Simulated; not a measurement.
Ba2FeWO6, single run

The input file (plane waves):

```yaml
crystal:
  lattice:
    - [-2.87768, 2.87768, 4.062954]
    - [2.87768, -2.87768, 4.062954]
    - [2.87768, 2.87768, -4.062954]
  atoms:
    - { symbol: W, position: [0.0, 0.0, 0.0] }
    - { symbol: Fe, position: [0.5, 0.5, 0.0] }
    - { symbol: Ba, position: [0.75, 0.25, 0.5] }
    - { symbol: Ba, position: [0.25, 0.75, 0.5] }
    - { symbol: O, position: [0.24, 0.238, 0.478] }
    - { symbol: O, position: [0.238, 0.76, 0.998] }
    - { symbol: O, position: [0.76, 0.762, 0.522] }
    - { symbol: O, position: [0.762, 0.24, 0.002] }
    - { symbol: O, position: [0.236, 0.236, 0.0] }
    - { symbol: O, position: [0.764, 0.764, 0.0] }
  symmetry: { tolerance: 0.0003 }
kpoints:
  mp_grid: { grid: [5, 5, 5], shift: [0, 0, 0] }
magnetization:
  spin_polarized: false
scf:
  occupations: { method: gaussian, width: 0.01 }
hamiltonian:
  pseudopotentials: { kind: paw }
  xc: pbe
basis:
  ecutwfc: 420
  xc_grid: 4
output:
  forces: true
  stress: true
  eigenvalues: true
```

The command:

```bash
dft run input.yaml --threads 1 --pin off --max-ram 2560MiB --backend cpu --events-out ev --progress --plain --runs-dir out
```

Origin of the cell: a database entry, scaled a little.

Output (shortened):

```
Pseudopotentials: kind: paw
Pseudopotential: W, paw, valence charge 14, recommended cutoff 420 eV (normal), W.paw
Pseudopotential: Fe, paw, valence charge 16, recommended cutoff 420 eV (normal), Fe.paw
Pseudopotential: Ba, paw, valence charge 10, recommended cutoff 420 eV (normal), Ba.paw
Pseudopotential: O, paw, valence charge 6, recommended cutoff 420 eV (normal), O.paw
Functional definition: PBE
  exchange = pbe_x(kappa = kappa, mu = beta*pi^2/3)
  correlation = pbe_c(beta = beta)
Crystal: 10 atoms, lattice volume = 134.582 Å³
Basis set: ecut = 420 eV, 2685 PW (Γ), exchange–correlation on 160×160×160 points (64 copies of the dense FFT grid, shifted against one another)
Bands: 53, of which v1, the nominal top of the filled ones, is band 43 counted from 1 (42 counted from 0)
Symmetry: 8 space group operations
[… 10 lines left out …]
Initial density: superposition of atomic densities (neutral atoms: chi_scale 0, normalization atom), corrected by the library's trained network
Functional: x = pbe(κ = 0.804, μ = 0.219515), c = pbe(β = 0.066725)
SCF iter   1: F=—  HF=-30176.697582 eV  Δρ=3.51e-3  dr2=1.16e-2
SCF iter   2: F=—  HF=-30176.698294 eV  Δρ=1.90e-3  dr2=4.71e-3  defer=101
SCF iter   3: F=—  HF=-30176.698259 eV  Δρ=4.48e-4  dr2=1.57e-4  defer=39
SCF iter   4: F=—  HF=-30176.698226 eV  Δρ=8.12e-5  dr2=7.42e-6  defer=39
SCF iter   5: F=—  HF=-30176.698238 eV  Δρ=4.03e-5  dr2=1.62e-6  defer=39
SCF iter   6: F=—  HF=-30176.698238 eV  Δρ=1.50e-5  dr2=3.46e-7  defer=39
SCF iter   7: F=-30176.698238 eV  HF=-30176.698238 eV  Δρ=2.97e-6  dr2=2.04e-8
SCF 1 converged in 7 iterations: F = -30176.698238 eV  dr2 = 2.04e-8
SCF converged after 7 iterations
Free energy (F): -30176.698238 eV
Harris-Foulkes:  -30176.698238 eV  (|F-HF|=1.02e-8)
Internal energy: -30176.698238 eV  (E = F + TS)
E sigma→0 (E₀):  -30176.698238 eV
Fermi energy:    12.339274 eV
--- Per-component energies (eV) ---
  E_band       = -463.658973
  E_kinetic    = 2182.347029
  E_local      = -6508.042537  (includes V_loc(G=0)·N_el)
  E_nonlocal   = 622.480638
  E_hartree    = 2586.645613
  E_xc         = -1164.158920
  E_vxc        = -1227.245278  (∫ρ·V_xc dr)
  E_paw        = -21327.030504  (= ΣΔE_a)
  E_vpaw       = -706.513496  (= ΣTr[D̂ρ^β])
  E_aug_tail   = 0.015347  (compensation charges beyond the density's cutoff)
  E_ewald      = -6568.954903
  E_smearing   = -0.000000  (= −TS)
  Σ components = -30176.698238   (vs F -30176.698238, Δ=0.00e0)
--- Forces (eV/Å), atoms counted from 1 ---
  atom   1  W     -0.000000    -0.000000     0.000000
  atom   2  Fe    -0.000000    -0.000000    -0.000000
  atom   3  Ba     0.000000    -0.000000     0.000000
  atom   4  Ba     0.000000    -0.000000     0.000000
  atom   5  O      0.628689     0.614029     0.000000
  atom   6  O     -0.614029     0.628689     0.000000
  atom   7  O     -0.628689    -0.614029     0.000000
  atom   8  O      0.614029    -0.628689    -0.000000
  atom   9  O      0.000000     0.000000     1.416287
  atom  10  O      0.000000    -0.000000    -1.416287
  max |Σ_I F_I| component: 2.22e-16 eV/Å
--- Stress (GPa, compression-positive) ---
       -3.757207       0.000000       0.000000
       -0.000000      -3.757207       0.000000
        0.000000       0.000000      -1.992774
  P = ⅓ Tr σ = -3.1691 GPa (-31.691 kbar)
```

Caveats: no spin-orbit coupling, though heavy elements are present.

Time: 8.9 s on 1 thread of Intel(R) Xeon(R) Platinum 8488C (Sapphire Rapids) (shared host), peak memory 0.76 GiB, from the program's own first density.
